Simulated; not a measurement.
# ZrPbO3 (Pm-3m): further runs, part 2 of 2

The steps go on from the part before.

### Step 5. Projected density of states, r2SCAN+U

input.yaml

```yaml
crystal:
  lattice:
    - [4.208933, 0.0, 0.0]
    - [0.0, 4.208933, 0.0]
    - [0.0, 0.0, 4.208933]
  atoms:
    - { symbol: Pb, position: [0.5, 0.5, 0.5] }
    - { symbol: Zr, position: [0.0, 0.0, 0.0] }
    - { symbol: O, position: [0.0, 0.5, 0.0] }
    - { symbol: O, position: [0.0, 0.0, 0.5] }
    - { symbol: O, position: [0.5, 0.0, 0.0] }
hamiltonian:
  xc: r2scan
  pseudopotentials: { kind: paw }
  hubbard: { sites: [{ species: Zr, l: d, u_eff: 5.0 }] }
kpoints:
  mp_grid: { grid: [6, 6, 6] }
scf:
  occupations: { method: fermi_dirac, width: 0.05 }
  n_extra_bands: 12
output:
  forces: true
  stress: true
  eigenvalues: true
  dos: { projected: true, de: 0.05, nscf_kmesh: { grid: [9, 9, 9] } }
```

Potentials or basis: built-in PAW.

Started as:

```console
dft run input.yaml --threads 2 --pin off --max-ram 5632MiB --backend cpu --events-out ev --progress --plain --runs-dir out
```

The log of the run:

```text
Warning: RAYON_NUM_THREADS=2 ignored (pool sized by the plan → 2); use --threads N
Pb: projections on atomic orbitals take those of the free atom [Xe 4f14] 5d10 6s2 6p2, of charge +0.00 (hamiltonian.pseudopotentials.projection_atoms); the dataset's partial waves leave at most 2.1e-5 of an orbital's norm unspanned inside its sphere
Zr: projections on atomic orbitals take those of the free atom [Ar 3d10] 4s2 4p6 4d2 5s2, of charge +0.00 (hamiltonian.pseudopotentials.projection_atoms); the dataset's partial waves leave at most 4.4e-6 of an orbital's norm unspanned inside its sphere
O: projections on atomic orbitals take those of the free atom [He] 2s2 2p4, of charge +0.00 (hamiltonian.pseudopotentials.projection_atoms); the dataset's partial waves leave at most 1.9e-8 of an orbital's norm unspanned inside its sphere
scf.n_extra_bands = 12 over 22 filled bands (N_el = 44.0): the run solves 34 bands
Engine: dft, aarch64-unknown-linux-gnu
Pseudopotentials: kind: paw
Pseudopotential: Pb, paw, valence charge 14, recommended cutoff 500 eV (meta_gga), Pb.paw
Pseudopotential: Zr, paw, valence charge 12, recommended cutoff 500 eV (meta_gga), Zr.paw
Pseudopotential: O, paw, valence charge 6, recommended cutoff 500 eV (meta_gga), O.paw
Functional definition: r2SCAN
  parameter k0 = 0.174
  parameter k1 = 0.065
[... 55 lines left out ...]
  E_core_change = 0.704938  (= ΣΔE_core)
  E_smearing   = -0.000000  (= −TS)
  E_closure    = -0.000000  (closes the sum)
  Σ components = -17823.065150   (vs F -17823.065150, Δ=0.00e0)
--- Forces (eV/Å), atoms counted from 1 ---
  atom   1  Pb     0.00000000     0.00000000     0.00000000
  atom   2  Zr    -0.00000000     0.00000000     0.00000000
  atom   3  O      0.00000000     0.00000000    -0.00000000
  atom   4  O      0.00000000     0.00000000     0.00000000
  atom   5  O     -0.00000000    -0.00000000    -0.00000000
  max |Σ_I F_I| component: 3.66e-28 eV/Å
--- Stress (GPa, compression-positive) ---
       -3.009063      -0.000000       0.000000
       -0.000000      -3.009063       0.000000
        0.000000       0.000000      -3.009063
  P = ⅓ Tr σ = -3.0091 GPa (-30.091 kbar)
--- Band table (eV; the first three rows and the last of 20) ---
  k-point 0: bands = ["-40.6566", "-17.9843", "-17.9843", "-17.9843", "-8.6564", "-8.0761", "-8.0761", "-7.4528", "-7.4528", "-7.4528", "-7.3246", "-7.3246", "2.6403", "6.4677", "6.4677", "6.4677", "8.0328", "8.0328", "8.0328", "8.4211", "8.4211", "8.4211", "14.2721", "14.2721", "14.2721", "15.6333", "15.6333", "15.6333", "16.8858", "16.8858", "18.9410", "18.9410", "20.3495", "25.5979"]
  k-point 1: bands = ["-40.6558", "-18.0414", "-17.9830", "-17.9830", "-8.5527", "-8.0441", "-7.9705", "-7.4572", "-7.4572", "-7.4528", "-7.3599", "-7.3005", "2.4343", "6.5247", "6.5466", "6.5466", "7.9045", "7.9045", "7.9705", "7.9731", "8.3895", "8.3895", "14.2825", "14.3912", "14.5791", "14.5791", "15.5551", "15.5551", "16.9018", "17.7103", "19.2824", "19.7025", "21.4876", "24.8773"]
  k-point 2: bands = ["-40.6533", "-18.1538", "-17.9804", "-17.9804", "-8.3983", "-7.9675", "-7.7372", "-7.4658", "-7.4658", "-7.4527", "-7.4430", "-7.2048", "2.0864", "5.7301", "6.7431", "6.7431", "7.5761", "7.5761", "7.8578", "8.3273", "8.4004", "8.4004", "12.6087", "14.3036", "14.6923", "14.6923", "15.9621", "15.9621", "16.9307", "18.9286", "20.0842", "20.8550", "23.8921", "23.9008"]
  k-point 19: bands = ["-40.6480", "-18.1963", "-18.1963", "-18.1963", "-7.7712", "-7.7712", "-7.7712", "-7.4307", "-7.4307", "-6.9065", "-6.9065", "-6.9065", "2.9231", "4.9793", "4.9793", "4.9793", "5.2813", "5.2813", "5.3154", "9.0129", "9.0129", "9.0129", "14.8862", "14.8862", "14.8862", "17.1440", "17.1440", "17.1440", "19.9077", "19.9077", "19.9077", "21.6932", "21.6932", "24.0375"]
Occupation matrices written to <dir>
```

dos.tsv:

```text
# E-E_F[eV]	g_bin_mean(E)[states/eV]	N(E)
# format = dft-dos/2
# fermi_ev = 10.433733
# fermi_mp_grid = 9 9 9
# fermi_mp_shift = 0 0 0
# nscf_kmesh_grid = 9 9 9
# nscf_kmesh_shift = 0 0 0
# g_bin_mean(E): the states in a bin one row spacing wide, centred on E, divided by that spacing. States that the method places at a single energy (under output.dos.method: tetrahedron, those of a tetrahedron whose four corners have one energy) are counted whole in the row whose bin holds that energy (on the edge of two bins, in the lower row). The sum of g_bin_mean over a run of rows, times the row spacing, is the number of states from half a spacing under the first of them to half a spacing over the last (a plain sum, not the trapezoid rule).
-51.590342	0.000000e0	0.000000e0
-51.540342	0.000000e0	0.000000e0
-51.490342	0.000000e0	0.000000e0
-51.440342	0.000000e0	0.000000e0
-51.390342	0.000000e0	0.000000e0
-51.340342	0.000000e0	0.000000e0
[... 1339 lines left out ...]
15.659658	0.000000e0	6.800000e1
15.709658	0.000000e0	6.800000e1
```

occupation_matrices:

```text
# The occupation matrices of the corrected shells as a run of the program 0.0.0 ended. An entry of
# hamiltonian.hubbard.sites starts from them by `starting_ns: <path of this file>`, where that key's refused
# combinations let it.
# Free energy -17823.065150 eV.
# projection_atom_Pb: [Xe 4f14] 5d10 6s2 6p2
# projection_atom_Zr: [Ar 3d10] 4s2 4p6 4d2 5s2
# projection_atom_O: [He] 2s2 2p4
format: dft-occupation-matrices/1
state: converged
spin: unpolarized
projectors: all-electron-ortho-atomic
projection_frame: null
lattice: # Å
  - [4.208933, 0.0, 0.0]
  - [0.0, 4.208933, 0.0]
  - [0.0, 0.0, 4.208933]
atoms: # fractions of the lattice vectors
  - {symbol: Pb, position: [0.5, 0.5, 0.5]}
  - {symbol: Zr, position: [0.0, 0.0, 0.0]}
  - {symbol: O, position: [0.0, 0.5, 0.0]}
  - {symbol: O, position: [0.0, 0.0, 0.5]}
  - {symbol: O, position: [0.5, 0.0, 0.0]}
sites: # a site counts the atoms from 0
  - {site: 1, l: d, shell: 4, starting_ns: [{spin: up, occupation_matrix: site1_d}]} # 1.916 electrons, filled orbitals 0
occupation_matrices: # on the real harmonics m = 0, +1, -1, ... of the Cartesian axes; of spinors up first
  site1_d:
    matrix:
      - [0.2656965701689868, 0.0, 0.0, -8.782037597132586e-18, 5.421010862427522e-20]
      - [0.0, 0.14216943569025287, 5.421010862427522e-20, 0.0, 0.0]
      - [0.0, -5.421010862427522e-20, 0.14216943569025292, 0.0, 0.0]
      - [-9.75781955236954e-18, 0.0, 0.0, 0.2656965701689867, 0.0]
      - [-5.421010862427522e-20, 0.0, 0.0, 0.0, 0.14216943569025287]
```

It took 8.6 s on 2 threads of Arm Neoverse V1, shared host; peak memory 0.55 GiB.

What came out:

* Free energy: -17823.0651 eV
* Pressure: -3.0 GPa
* Band gap on the k mesh: 2.65 eV, indirect (least direct gap 2.80 eV)

Levels at points of the mesh, in eV from the valence-band top:
| k point | band 18 | band 19 | band 20 | band 21 | band 22 | band 23 | band 24 | band 25 | band 26 | band 27 |
| --- | --- | --- | --- | --- | --- | --- | --- | --- | --- | --- |
| (0.00, 0.00, 0.00) | -1.00 | -1.00 | -0.61 | -0.61 | -0.61 | 5.24 | 5.24 | 5.24 | 6.60 | 6.60 |
| (0.00, 0.00, -0.50) | -1.68 | -1.23 | -0.61 | -0.61 | -0.15 | 2.65 | 5.28 | 5.53 | 5.53 | 7.37 |
| (0.00, -0.50, -0.50) | -1.72 | -1.72 | -1.51 | -1.09 | 0.00 | 4.56 | 4.65 | 4.65 | 6.99 | 6.99 |
| (-0.50, -0.50, -0.50) | -3.75 | -3.72 | -0.02 | -0.02 | -0.02 | 5.85 | 5.85 | 5.85 | 8.11 | 8.11 |

States per cell in windows of 0.5 eV (zero at the valence-band top; states under -8 eV left out):
| from (eV) | total | O 2p | Zr 4d | Pb 6p | Pb 6s | O 2s | Zr 5s |
| --- | --- | --- | --- | --- | --- | --- | --- |
| -8.0 | 0.00 | 0.00 | 0.00 | 0.00 | 0.00 | 0.00 | 0.00 |
| -7.5 | 1.08 | 0.15 | 0.06 | 0.01 | 0.83 | 0.02 | 0.00 |
| -7.0 | 0.89 | 0.10 | 0.04 | 0.01 | 0.71 | 0.02 | 0.01 |
| -6.5 | 0.03 | 0.00 | 0.00 | 0.00 | 0.02 | 0.00 | 0.00 |
| -6.0 | 0.00 | 0.00 | 0.00 | 0.00 | 0.00 | 0.00 | 0.00 |
| -5.5 | 0.00 | 0.00 | 0.00 | 0.00 | 0.00 | 0.00 | 0.00 |
| -5.0 | 0.00 | 0.00 | 0.00 | 0.00 | 0.00 | 0.00 | 0.00 |
| -4.5 | 0.01 | 0.01 | 0.00 | 0.00 | 0.00 | 0.00 | 0.00 |
| -4.0 | 1.75 | 1.21 | 0.36 | 0.09 | 0.00 | 0.01 | 0.07 |
| -3.5 | 1.87 | 1.34 | 0.29 | 0.14 | 0.01 | 0.01 | 0.05 |
| -3.0 | 2.26 | 1.68 | 0.22 | 0.24 | 0.02 | 0.02 | 0.02 |
| -2.5 | 2.36 | 1.83 | 0.20 | 0.19 | 0.04 | 0.02 | 0.02 |
| -2.0 | 2.29 | 1.88 | 0.19 | 0.06 | 0.08 | 0.01 | 0.00 |
| -1.5 | 2.08 | 1.80 | 0.11 | 0.05 | 0.07 | 0.01 | 0.00 |
| -1.0 | 3.97 | 3.64 | 0.07 | 0.06 | 0.10 | 0.01 | 0.00 |
| -0.5 | 1.42 | 1.36 | 0.00 | 0.01 | 0.02 | 0.00 | 0.00 |
| 0.0 | 0.00 | 0.00 | 0.00 | 0.00 | 0.00 | 0.00 | 0.00 |
| 0.5 | 0.00 | 0.00 | 0.00 | 0.00 | 0.00 | 0.00 | 0.00 |
| 1.0 | 0.00 | 0.00 | 0.00 | 0.00 | 0.00 | 0.00 | 0.00 |
| 1.5 | 0.00 | 0.00 | 0.00 | 0.00 | 0.00 | 0.00 | 0.00 |
| 2.0 | 0.00 | 0.00 | 0.00 | 0.00 | 0.00 | 0.00 | 0.00 |
| 2.5 | 0.03 | 0.00 | 0.00 | 0.02 | 0.00 | 0.00 | 0.00 |
| 3.0 | 0.20 | 0.02 | 0.01 | 0.15 | 0.00 | 0.02 | 0.00 |
| 3.5 | 0.88 | 0.09 | 0.03 | 0.66 | 0.01 | 0.06 | 0.01 |
| 4.0 | 0.60 | 0.08 | 0.02 | 0.44 | 0.01 | 0.03 | 0.00 |
| 4.5 | 1.21 | 0.19 | 0.06 | 0.91 | 0.00 | 0.03 | 0.00 |
| 5.0 | 1.93 | 0.28 | 0.44 | 1.16 | 0.00 | 0.02 | 0.00 |
| 5.5 | 1.85 | 0.27 | 0.60 | 0.94 | 0.00 | 0.01 | 0.00 |
| 6.0 | 1.03 | 0.10 | 0.65 | 0.26 | 0.00 | 0.00 | 0.00 |
| 6.5 | 1.57 | 0.18 | 1.20 | 0.15 | 0.00 | 0.00 | 0.00 |
| 7.0 | 1.86 | 0.27 | 1.40 | 0.10 | 0.01 | 0.00 | 0.00 |
| 7.5 | 0.91 | 0.17 | 0.66 | 0.01 | 0.01 | 0.01 | 0.00 |

Eigenvalues of the final occupation matrices:
```
  site  spin  trace               eigenvalues
site 1     1   0.96  0.14 0.14 0.14 0.27 0.27
```

Caveat: spin-orbit coupling is left out, which as a rule narrows the gap of such compounds by several tenths of an eV; the PAW data sets come from PBE, with cores solved anew for the run's functional, which leaves a small shift of forces and pressure; the density of states is complete only up to the lowest level of the last band computed. A k mesh can miss the band edges.

### Step 6. Overview

| U | gap on the mesh (eV) | pressure (GPa) |
| --- | --- | --- |
| Zr d U = 2 eV | 2.70 | -4.7 |
| Zr d U = 3 eV | 2.68 | -4.1 |
| Zr d U = 4 eV | 2.67 | -3.6 |
| Zr d U = 5 eV | 2.65 | -3.0 |

Alike in all rows: task projected density of states; level r2SCAN+U; potentials or basis built-in PAW; no spin polarisation; cell as given; k mesh 6 × 6 × 6; cutoff (eV) 500; smearing fermi-dirac 0.05 eV.

On the cell as given the gap runs from 2.65 eV (r2SCAN+U) to 2.70 eV (r2SCAN+U).

Caveats: spin-orbit coupling is left out, which as a rule narrows the gap of such compounds by several tenths of an eV; the PAW data sets come from PBE, with cores solved anew for the run's functional, which leaves a small shift of forces and pressure; the density of states is complete only up to the lowest level of the last band computed.

Absolute energies hang on the potentials; compare differences alone.
